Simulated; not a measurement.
# TiB: what changed settings do

The reference input for the program (plane-wave DFT with PAW):

```yaml
crystal:
  lattice:
    - [0.0, 2.101, 2.101]
    - [2.101, 0.0, 2.101]
    - [2.101, 2.101, 0.0]
  atoms:
    - { symbol: Ti, position: [0.75, 0.75, 0.75] }
    - { symbol: B, position: [0.0, 0.0, 0.0] }
basis:
  ecutwfc: 420
kpoints:
  mp_grid: { grid: [10, 10, 10] }
hamiltonian:
  xc: pbe
scf:
  occupations: { method: gaussian, width: 0.1 }
output:
  forces: true
  stress: true
  eigenvalues: true
```

Command:

```bash
dft run input.yaml --threads 1 --pin off --max-ram 1331MiB --backend cpu --events-out ev --progress --plain --runs-dir out
```

The run converges in 6 SCF iterations on 47 irreducible k-points: pressure 120 GPa, no gap.

Settings here are deliberately varied, not converged. Each trial's input is given as a difference from the reference's; energies are extrapolated to zero smearing where there is one, and pressure is positive in compression. Charged cells sit in a uniform background, and their pressures hang on that convention.

Trial 1 (volume scaled):

```diff
 crystal:
   lattice:
-    - [0.0, 2.101, 2.101]
-    - [2.101, 0.0, 2.101]
-    - [2.101, 2.101, 0.0]
+    - [0.0, 2.2011957512, 2.2011957512]
+    - [2.2011957512, 0.0, 2.2011957512]
+    - [2.2011957512, 2.2011957512, 0.0]
 basis:
+  xc_grid: 4
 scf:
+  lower_state_search: standard
```

The run converges in 6 SCF iterations on 47 irreducible k-points: energy 797 meV per atom below the reference, pressure 68.16 GPa, no gap.

Trial 2:

```diff
 hamiltonian:
+  hubbard: { sites: [{ species: Ti, l: d, u_eff: 0.85 }] }
 scf:
+  n_extra_bands: 8
```

The run converges in 7 SCF iterations on 47 irreducible k-points: pressure 122 GPa, no gap. It warns that the count of filled bands differs between k-points. Under a U the state reached may not be the lowest.

Trial 3:

```diff
+total_charge: 2
 kpoints:
-  mp_grid: { grid: [10, 10, 10] }
+  mp_grid: { grid: [2, 8, 1], shift: [0.5, 0.5, 0] }
 scf:
-  occupations: { method: gaussian, width: 0.1 }
+  occupations: { method: tetrahedron_uncorrected }
+  n_extra_bands: 20
+  mixing: { algorithm: broyden, beta: 0.81, preconditioner: local_kerker }
+  max_iter: 40
```

The run converges in 8 SCF iterations on 8 irreducible k-points: pressure 327 GPa (with the neutralising background of the charged cell), largest force 4.266 eV/Å, no gap. It warns that the printed bands weren't solved further after the SCF; that the mesh lowers the symmetry.

Trial 4:

```diff
 crystal:
   atoms:
-    - { symbol: Ti, position: [0.75, 0.75, 0.75] }
+    - { symbol: Ti, position: [0.75, 0.75, 0.75], spin: 5.0 }
 basis:
-  ecutwfc: 420
+  ecutwfc: "22 Ha"
 scf:
-  occupations: { method: gaussian, width: 0.1 }
+  occupations: { method: gaussian, width: 0.13 }
+  lower_state_search: "off"
+  max_iter: 80
+  convergence: { dr2_threshold: "1e-7 eV" }
 output:
+  populations: true
+magnetization:
+  spin_polarized: false
```

The program refuses the input:

```text
Error: inconsistent input (magnetization.spin_polarized): false but per-atom `spin:`, `per_species`, `initial_magnetization`, `magnetic_field`, or `spin_locking` is set
```

Next try, with these keys changed back:

```diff
 crystal:
   atoms:
-    - { symbol: Ti, position: [0.75, 0.75, 0.75], spin: 5.0 }
+    - { symbol: Ti, position: [0.75, 0.75, 0.75] }
 scf:
-  lower_state_search: "off"
 output:
-  populations: true
-magnetization:
-  spin_polarized: false
```

The run converges in 6 SCF iterations on 47 irreducible k-points: energy 1.43 meV per atom below the reference, pressure 120 GPa, no gap. It warns that the SCF threshold is loose for the stress.

Trial 5:

```diff
 kpoints:
-  mp_grid: { grid: [10, 10, 10] }
+  mp_grid: { grid: [5, 7, 1] }
 hamiltonian:
-  xc: pbe
+  xc: pw92
 scf:
-  occupations: { method: gaussian, width: 0.1 }
+  occupations: { method: fermi_dirac, width: "300 K" }
+  lower_state_search: "off"
```

The run converges in 6 SCF iterations on 18 irreducible k-points: pressure 99.32 GPa, largest force 6.357 eV/Å, no gap. It warns that the mesh lowers the symmetry.

Trial 6:

```diff
 basis:
-  ecutwfc: 420
+  ecutwfc: 240
 hamiltonian:
+  pseudopotentials: { kind: nc }
 scf:
+  mixing: { preconditioner: ldos }
+  initial_density: { chi_scale: 0, normalization: atom }
+  max_iter: 60
```

The run converges in 7 SCF iterations on 47 irreducible k-points: pressure 167 GPa (unreliable at so low a cutoff), no gap. It warns that the cutoff lies under the recommended one, 1155 eV for these potentials.

Trial 7:

```diff
 basis:
+  ecutrho_ratio: 100
 hamiltonian:
-  xc: pbe
+  xc: pbesol
 scf:
+  max_iter: 75
```

The run converges in 6 SCF iterations on 47 irreducible k-points: pressure 112 GPa, no gap.

Trial 8:

```diff
 basis:
-  ecutwfc: 420
+  ecutwfc: "16 Ha"
 hamiltonian:
-  xc: pbe
+  xc: r2scan
 scf:
-  occupations: { method: gaussian, width: 0.1 }
+  occupations: { method: methfessel_paxton, width: 0.21 }
+  max_iter: 63
+relax:
+  adjacent_minimum: "off"
+  constraints: [{ sites: [0, 1] }]
```

The program refuses the input:

```text
Error: invalid value for `relax.constraints`: every degree of freedom is frozen — there is nothing to relax (a `cell:` block would make this a fixed-fractional-coordinate cell relaxation)
```

Next try, with these keys changed back:

```diff
-relax:
-  adjacent_minimum: "off"
-  constraints: [{ sites: [0, 1] }]
```

The run converges in 7 SCF iterations on 47 irreducible k-points: pressure 121 GPa, no gap. It warns that the cutoff lies under the recommended one, 500 eV for these potentials.

Timing: 9 of the runs behind this (inputs of 2 atoms) took 1.4 to 15 s of wall time each (median 2.7 s), on one thread (processor not recorded). Of these: PBE single point (5 runs), 1.4 to 3.4 s each; r2SCAN single point, 4.8 s; PBE+U single point, 5.6 s; PBEsol single point, 15 s. This isn't a like-for-like benchmark. The program was a development build.
